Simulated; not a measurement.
Input and command of a plane-wave DFT calculation:

```yaml
crystal:
  lattice:
    - [-4.2511892966, 0.0, -5.2149190201]
    - [5.128220385, 5.2112696573, -0.0073855488]
    - [5.128220385, -5.2112696573, -0.0073855488]
  atoms:
    - { symbol: Zr, position: [0.2030655054, 0.4391776321, 0.491316702], spin: 0.143 }
    - { symbol: Zr, position: [0.2093860344, 0.9444780308, 0.9877185598] }
    - { symbol: Zr, position: [0.7093860344, 0.4877185598, 0.9444780308] }
    - { symbol: Zr, position: [0.7093860344, 0.9877185598, 0.4444780308] }
    - { symbol: Zr, position: [0.2906139656, 0.0122814402, 0.5555219692] }
    - { symbol: Zr, position: [0.2906139656, 0.5122814402, 0.0555219692] }
    - { symbol: Zr, position: [0.7860558111, 0.0533415236, 0.0143871836], spin: 0.143 }
    - { symbol: Zr, position: [0.7906139656, 0.5555219692, 0.5122814402] }
    - { symbol: O, position: [0.1591004736, 0.6887524796, 0.5326093281], spin: 0.143 }
    - { symbol: O, position: [0.1587563995, 0.1961067528, 0.0326812313] }
    - { symbol: O, position: [0.6666786361, 0.0465885764, 0.7027440249], spin: 0.143 }
    - { symbol: O, position: [0.6587563995, 0.5326812313, 0.1961067528] }
    - { symbol: O, position: [0.9796604024, 0.3943876862, 0.1366599986] }
    - { symbol: O, position: [0.9796604024, 0.8943876862, 0.6366599986] }
    - { symbol: O, position: [0.5203395976, 0.3633400014, 0.6056123138] }
    - { symbol: O, position: [0.5203395976, 0.8633400014, 0.1056123138] }
    - { symbol: O, position: [0.4796604024, 0.1366599986, 0.8943876862] }
    - { symbol: O, position: [0.4796604024, 0.6366599986, 0.3943876862] }
    - { symbol: O, position: [0.0203395976, 0.1056123138, 0.3633400014] }
    - { symbol: O, position: [0.0203395976, 0.6056123138, 0.8633400014] }
    - { symbol: O, position: [0.3571718584, 0.4625345661, 0.8039396854], spin: 0.143 }
    - { symbol: O, position: [0.3412436005, 0.9673187687, 0.3038932472] }
    - { symbol: O, position: [0.8265509112, 0.8036758742, 0.9557591637], spin: 0.143 }
    - { symbol: O, position: [0.8412436005, 0.3038932472, 0.4673187687] }
    - { symbol: B, position: [0.4913285811, 0.746103962, 0.7405069755], spin: 0.143 }
  host:
    lattice:
      - [5.128220385, 0.0, -0.0073855488]
      - [0.0, 5.2112696573, 0.0]
      - [-0.8770310884, 0.0, 5.2223045689]
    atoms:
      - { symbol: Zr, position: [0.7228105562, 0.956759471, 0.7906139656] }
      - { symbol: Zr, position: [0.7228105562, 0.543240529, 0.2906139656] }
      - { symbol: Zr, position: [0.2771894438, 0.456759471, 0.7093860344] }
      - { symbol: Zr, position: [0.2771894438, 0.043240529, 0.2093860344] }
      - { symbol: O, position: [0.0700315847, 0.1634255215, 0.8412436005] }
      - { symbol: O, position: [0.0700315847, 0.3365744785, 0.3412436005] }
      - { symbol: O, position: [0.5513872823, 0.2577276876, 0.0203395976] }
      - { symbol: O, position: [0.4486127177, 0.7577276876, 0.4796604024] }
      - { symbol: O, position: [0.5513872823, 0.2422723124, 0.5203395976] }
      - { symbol: O, position: [0.4486127177, 0.7422723124, 0.9796604024] }
      - { symbol: O, position: [0.9299684153, 0.6634255215, 0.6587563995] }
      - { symbol: O, position: [0.9299684153, 0.8365744785, 0.1587563995] }
basis:
  ecutwfc: 420
  xc_grid: 2
kpoints:
  mp_grid: { grid: [2, 2, 2], shift: [0.5, 0.5, 0.5] }
hamiltonian:
  xc: pbesol
scf:
  occupations: { method: gaussian, width: 0.01 }
output:
  forces: true
  stress: false
  eigenvalues: true
  populations: true
  charged_corrections:
    defect_position: [0.5, 0.75, 0.75]
    epsilon: [[23.2166, 0.0, 1.1987], [0.0, 21.3868, 0.0], [1.1987, 0.0, 17.0429]]
  write_density: true
  write_potential: true
  elf: true
  volumetric_format: npy
magnetization:
  spin_polarized: true
relax:
  adjacent_minimum: "off"
  f_tol: 0.025
  max_steps: 45
```

```bash
dft run input.yaml --threads 4 --pin off --max-ram 10240MiB --backend cpu --events-out ev --progress --plain --runs-dir out
```

Processor: Intel(R) Xeon(R) 6975P-C (Granite Rapids), 4 threads, on a host shared with other jobs.

Task: How long does it run, and how much memory does it take?

Result: About 110 s on 4 threads of Intel(R) Xeon(R) 6975P-C (Granite Rapids) (shared host), peak memory 1.2 GiB. It solves 124 bands at 4 k points (the mesh reduced by symmetry) with about 5467 plane waves, in 124 SCF iterations over 17 ionic steps.
